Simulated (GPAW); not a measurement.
# NiPt (P4/mmm) in GPAW: equation of state with r2SCAN

Aim: the equation of state of NiPt with r2SCAN.

All numbers are computed with GPAW 26.7.0; they aren't measurements. Logs are shortened: lines on timing, memory, paths and dates and some standing lists are left out, and cuts for length are marked. The log counts tension as positive stress, the text compression.

## Step 1: The crystal as given

Symmetry: P4/mmm, No. 123, tetragonal system. Conventional cell: a = 2.710 Å, b = 2.710 Å, c = 3.578 Å, α = 90.00°, β = 90.00°, γ = 90.00°. Pt (site symmetry 4/mmm) has 8 Ni at 2.62 Å and 4 Pt at 2.71 Å as nearest neighbours. Ni (site symmetry 4/mmm) has 8 Pt at 2.62 Å and 4 Ni at 2.71 Å as nearest neighbours.

The cell comes from a database or a generator and needn't be the stable form of this composition.

## Step 2: Equation of state, r2SCAN, collinear spin, ferromagnetic start

run.py reads:

```python
from ase import Atoms
from ase.eos import EquationOfState
from ase.io import Trajectory
from ase.units import GPa
from ase.parallel import parprint
from gpaw import GPAW, PW

atoms = Atoms(['Pt', 'Ni'],
              cell=[[2.7099397941, 0.0, 0.0],
                    [0.0, 2.7099397941, 0.0],
                    [0.0, 0.0, 3.57832]],
              scaled_positions=[[0.0, 0.0, 0.0],
                                [0.5, 0.5, 0.5]],
              pbc=True)
atoms.set_initial_magnetic_moments([0.0, 1.0])

traj = Trajectory('eos.traj', 'w')
volumes, energies = [], []
for x in [0.94, 0.96, 0.98, 1.0, 1.02, 1.04, 1.06]:
    a = atoms.copy()
    a.set_cell(atoms.cell * x**(1 / 3), scale_atoms=True)
    calc = GPAW(mode=PW(600),
                xc='MGGA_X_R2SCAN+MGGA_C_R2SCAN',
                kpts={'size': (7, 7, 5), 'gamma': True},
                occupations={'name': 'fermi-dirac', 'width': 0.05},
                nbands=29,
                convergence={'density': 1e-05, 'energy': 1e-05},
                maxiter=150,
                txt=f'eos-{x:.2f}.txt')
    a.calc = calc
    energies.append(a.get_potential_energy(force_consistent=True))
    volumes.append(a.get_volume())
    p = -a.get_stress()[:3].mean() / GPa
    calc.write(f'eos-{x:.2f}.gpw')
    traj.write(a)
    parprint(f'{x:.2f} {volumes[-1]:10.4f} A^3 {energies[-1]:14.6f} eV {p:9.3f} GPa', flush=True)

v0, e0, B = EquationOfState(volumes, energies, eos='birchmurnaghan').fit()
parprint(f'V0 = {v0:.4f} A^3, E0 = {e0:.6f} eV, B0 = {B / GPa:.2f} GPa')
```

Potentials or basis: GPAW PAW data sets (gpaw-data 1.2.1), pw.

The run is started by

```sh
> OMP_NUM_THREADS=1 mpirun -n 4 gpaw python run.py
```

Output:

```text
__  _  _
 | _ |_)|_||  |
 |__||  | ||/\| - 26.7.0

Input parameters:
  mode=PW(ecut=600.0),
  convergence={'density': 1e-05, 'energy': 1e-05},
  kpts=MonkhorstPack(size=(7, 7, 5), gamma=True),
  maxiter=150,
  nbands=29,
  occupations=Occupations(name='fermi-dirac', width=0.05),
  xc=XC(name='MGGA_X_R2SCAN+MGGA_C_R2SCAN')

Diagonalizing LCAO Hamiltonian
Converting LCAO to pw mode
   .------.
  /|      |
 * |      |
 | | Ni   |
 | .------.
 |/      /
 Pt-----*

Atoms  # Å, Bohr magnetons
|   | symbol |        x |        y |        z |    initial magnetic moments |
|---|--------|----------|----------|----------|-----------------------------|
| 0 |     Pt | 0.000000 | 0.000000 | 0.000000 | ( 0.0000,  0.0000,  0.0000) |
| 1 |     Ni | 1.327310 | 1.327310 | 1.752636 | ( 0.0000,  0.0000,  1.0000) |

Unit cell  # Å
| periodic |        x |        y |        z |  lengths |    angles |
|----------|----------|----------|----------|----------|-----------|
|      yes | 2.654619 | 0.000000 | 0.000000 | 2.654619 | 90.000000 |
|      yes | 0.000000 | 2.654619 | 0.000000 | 2.654619 | 90.000000 |
|      yes | 0.000000 | 0.000000 | 3.505273 | 3.505273 | 90.000000 |

Number of symmetries: 16
Symmetry operations  # r_c * U_cc + t_c -> r_c
|    | kind |            matrix            |
|----|------|------------------------------|
|  0 |  E   |  1, 0, 0,  0, 1, 0,  0, 0, 1 |
|  1 |  σ   |  1, 0, 0,  0, 1, 0,  0, 0,-1 |
|  2 |  σ   |  1, 0, 0,  0,-1, 0,  0, 0, 1 |
|  3 |  C2  |  1, 0, 0,  0,-1, 0,  0, 0,-1 |
|  4 |  σ   |  0, 1, 0,  1, 0, 0,  0, 0, 1 |
|  5 |  C2  |  0, 1, 0,  1, 0, 0,  0, 0,-1 |
|  6 |  C4  |  0, 1, 0, -1, 0, 0,  0, 0, 1 |
|  7 |  S4  |  0, 1, 0, -1, 0, 0,  0, 0,-1 |
|  8 |  C4  |  0,-1, 0,  1, 0, 0,  0, 0, 1 |
|  9 |  S4  |  0,-1, 0,  1, 0, 0,  0, 0,-1 |
| 10 |  σ   |  0,-1, 0, -1, 0, 0,  0, 0, 1 |
| 11 |  C2  |  0,-1, 0, -1, 0, 0,  0, 0,-1 |
| 12 |  σ   | -1, 0, 0,  0, 1, 0,  0, 0, 1 |
| 13 |  C2  | -1, 0, 0,  0, 1, 0,  0, 0,-1 |
| 14 |  C2  | -1, 0, 0,  0,-1, 0,  0, 0, 1 |
| 15 |  i   | -1, 0, 0,  0,-1, 0,  0, 0,-1 |

BZ-sampling:
  Number of BZ points: 245
  Number of IBZ points: 30

  Monkhorst-Pack size: [7, 7, 5]
  Monkhorst-Pack shift: [0, 0, 0]

K-points  # in reciprocal-cell coordinates
|     |                                coordinates |     weight |
|-----|--------------------------------------------|------------|
|   0 | (  0.00000000,   0.00000000,   0.00000000) | 0.00408163 |
|   1 | (  0.00000000,   0.00000000,   0.20000000) | 0.00816327 |
|   2 | (  0.00000000,   0.00000000,   0.40000000) | 0.00816327 |
|   3 | (  0.14285714,   0.00000000,   0.00000000) | 0.01632653 |
|   4 | (  0.14285714,   0.00000000,   0.20000000) | 0.03265306 |
|   5 | (  0.14285714,   0.00000000,   0.40000000) | 0.03265306 |
|   6 | (  0.14285714,   0.14285714,   0.00000000) | 0.01632653 |
|   7 | (  0.14285714,   0.14285714,   0.20000000) | 0.03265306 |
|   8 | (  0.14285714,   0.14285714,   0.40000000) | 0.03265306 |
|   9 | (  0.28571429,   0.00000000,   0.00000000) | 0.01632653 |
| ... |                                            |            |
|  29 | (  0.42857143,   0.42857143,   0.40000000) | 0.03265306 |

Plane wave coefficients: 836
Cutoff: 600.0 eV

Spin-components: 2 (collinear spins)
Bands:           29
Projectors:      12
Spin-degeneracy: 1
Datatype:        complex128

Parallelization:
  kpt:    4
  domain: 1
  band:   1

Density:
  Valence electrons: 32.0
  Components: 2
  Grid points: [15 15 20]
  Charge: 0.0  # |e|

Potential:
  Grid points: [15 15 20]

species:
  Pt:
    name:    Platinum
    Z:       78.0
    valence: 16
    core:    62
    charge:  0.0  # [|e|]
    compensation charges:
      type: gauss
      rc: 0.41  # [Å]
      lmax: 2
    cutoffs:
      filter: 2.26  # [Å]
      core: 2.26  # [Å]
    projectors
    | kind |    occ | energy [eV] | rcut [Å] |
    |------|--------|-------------|----------|
    |   6s |  1.000 |      -5.628 |    1.307 |
    |   5p |  6.000 |     -56.051 |    1.371 |
    |   6p |  0.000 |      -0.845 |    1.371 |
    |   5d |  9.000 |      -6.153 |    1.307 |
    |    s |        |      21.583 |    1.307 |
    |    d |        |      21.058 |    1.307 |

    Using partial waves for Pt as LCAO basis

  Ni:
    name:    Nickel
    Z:       28.0
    valence: 16
    core:    12
    charge:  0.0  # [|e|]
    compensation charges:
      type: gauss
      rc: 0.36  # [Å]
      lmax: 2
    cutoffs:
      filter: 2.14  # [Å]
      core: 1.98  # [Å]
    projectors
    | kind |    occ | energy [eV] | rcut [Å] |
    |------|--------|-------------|----------|
    |   4s |  2.000 |      -5.642 |    1.164 |
    |   3p |  6.000 |     -71.394 |    1.207 |
    |   4p |  0.000 |      -1.226 |    1.207 |
    |   3d |  8.000 |      -8.875 |    1.138 |
    |    s |        |      21.570 |    1.164 |
    |    d |        |      18.337 |    1.138 |

    Using partial waves for Ni as LCAO basis

Reference energy: -541743.361215  # eV

eigensolver:
  PPCG
  Converge bands: occupied
  niter=2

density mixing:
  MSR1-Mixer
  Pratt-step length: 0.05
  Maximum mixing coefficient: 0.75
  Old densities: 10
  SVD Regularization: 0.005
  Good broyden scale: 1.0
  Trust region scale: 1.0
  Backstep threshold: 4.0
  History deletion threshold: 6.0
  Fourier metric: weight=20.0, sigma=0.015

occupation numbers:
  Fermi-Dirac:
    width: 0.0500  # eV

poisson solver:
  ecut: 4800.0  # eV

xc functional:
  name: MGGA_X_R2SCAN+MGGA_C_R2SCAN with 2 nearest neighbor stencil

convergence criteria:
- Maximum integral of absolute [dens]ity change: 1e-05 electrons / valence electron
- Maximum [total energy] change in last 3 cyles: 1e-05 eV / valence electron
- Maximum integral of absolute [eigenst]ate change: 4e-08 eV^2 / valence electron
maximum number of iterations: 150

SCF iterations
|iter     | |      energy | eigst |  dens |  magmom |
|---------|-|-------------|-------|-------|---------|
|iter:   1| |  -41.809380 | +0.15 |       |  +1.0005|
|iter:   2| |  -35.732459 | -1.51 | -0.91 |  +0.9697|
|iter:   3| |  -34.976100 | -2.28 | -1.08 |  +0.9249|
|iter:   4| |  -34.833038 | -2.79 | -1.35 |  +0.9855|
|iter:   5| |  -34.827497 | -3.09 | -1.55 |  +1.0431|
|iter:   6| |  -34.866308 | -2.92 | -1.89 |  +1.1351|
|iter:   7| |  -34.880323 | -3.41 | -2.12 |  +1.2178|
|iter:   8| |  -34.884355 | -4.34 | -2.31 |  +1.2717|
|iter:   9| |  -34.884700 | -4.19 | -2.35 |  +1.3599|
|iter:  10| |  -34.884933 | -4.77 | -2.97 |  +1.3358|
|iter:  11| |  -34.884976c| -6.29 | -3.39 |  +1.3415|
|iter:  12| |  -34.884961c| -6.69 | -3.77 |  +1.3391|
|iter:  13| |  -34.884955c| -7.75c| -4.18 |  +1.3384|
|iter:  14| |  -34.884958c| -7.71c| -4.55 |  +1.3385|
|iter:  15| |  -34.884958c| -8.39c| -5.21c|  +1.3384|

Converged in 15 steps
Energy contributions relative to reference atoms: (reference = -541743.361215)

Energy contributions:
  Kinetic:          30.488703
  Coulomb:         -26.757582
  Zero:             -0.468790
  External:          0.000000
  Xc:              -38.138673
  Entropy:          -0.017233
  Spinorbit:         0.000000
  ----------------------------
  Free energy:     -34.893575
  Extrapolated:    -34.884958

dipole moment: (-9.101595, -9.101595, -12.018135)  # |e|*Ang

Total magnetic moment: (0.000000, 0.000000, 1.338368)

Local magnetic moments
|        x |        y |        z |
|----------|----------|----------|
| 0.000000 | 0.000000 | 0.433191 |  # Pt   0
| 0.000000 | 0.000000 | 0.980654 |  # Ni   1

Fermi level: 11.460
Eigenvalues  # (at kpt = [0.000, 0.000, 0.000])
| band index |      eig [eV] | occ [0-1] |      eig [eV] | occ [0-1] |
|------------|---------------|-----------|---------------|-----------|
|          0 |       -55.493 |     1.000 |       -53.780 |     1.000 |
|        ... |               |           |               |           |
|          8 |         4.442 |     1.000 |         4.747 |     1.000 |
|          9 |         7.537 |     1.000 |         8.540 |     1.000 |
|         10 |         7.537 |     1.000 |         8.540 |     1.000 |
|         11 |         8.531 |     1.000 |         9.496 |     1.000 |
|         12 |         9.191 |     1.000 |        10.065 |     1.000 |
|         13 |         9.803 |     1.000 |        10.451 |     1.000 |
|         14 |        10.917 |     1.000 |        11.715 |     0.006 |
|         15 |        10.937 |     1.000 |        12.390 |     0.000 |
|         16 |        10.937 |     1.000 |        12.390 |     0.000 |
|         17 |        14.562 |     0.000 |        14.390 |     0.000 |
|         18 |        23.404 |     0.000 |        23.719 |     0.000 |
|         19 |        24.024 |     0.000 |        24.018 |     0.000 |
|         20 |        24.024 |     0.000 |        24.018 |     0.000 |
|         21 |        30.911 |     0.000 |        30.714 |     0.000 |
|         22 |        31.752 |     0.000 |        31.917 |     0.000 |
|        ... |               |           |               |           |
|         28 |        43.944 |     0.000 |        44.187 |     0.000 |

No gap
No difference between direct/indirect transitions

Stress tensor  # eV/Ang^3
|         x |         y |         z |
|-----------|-----------|-----------|
| -0.128160 |  0.000000 |  0.000000 |
|  0.000000 | -0.128160 |  0.000000 |
|  0.000000 |  0.000000 | -0.124139 |

# Writing to eos-0.94.gpw (mode='')
```

It took 2.9 min on 4 MPI ranks of Arm Neoverse V2, shared host; peak memory 0.66 GiB.

What came out:

* Equilibrium volume: 13.30 Å³/atom (rough: see the caveat)
* Bulk modulus at fixed shape and positions: 230 GPa (rough)

Energy against volume, from the lowest point:
| volume (Å³/atom) | energy (meV/atom) |
| --- | --- |
| 12.351 | 56.16 |
| 12.614 | 28.05 |
| 12.876 | 10.01 |
| 13.139 | 1.00 |
| 13.402 | 0.00 |
| 13.665 | 6.15 |
| 13.928 | 18.65 |

Caveat: the stock nickel data set gives pressures a few GPa off other programs; the cell was scaled at fixed shape and fractional positions, which overstates the stiffness of a crystal with free parameters, most of all of layers and chains; the PAW data sets were made with another functional, which shifts forces and pressure a little. The run has no spin-orbit coupling, so splittings on Pt are missing.
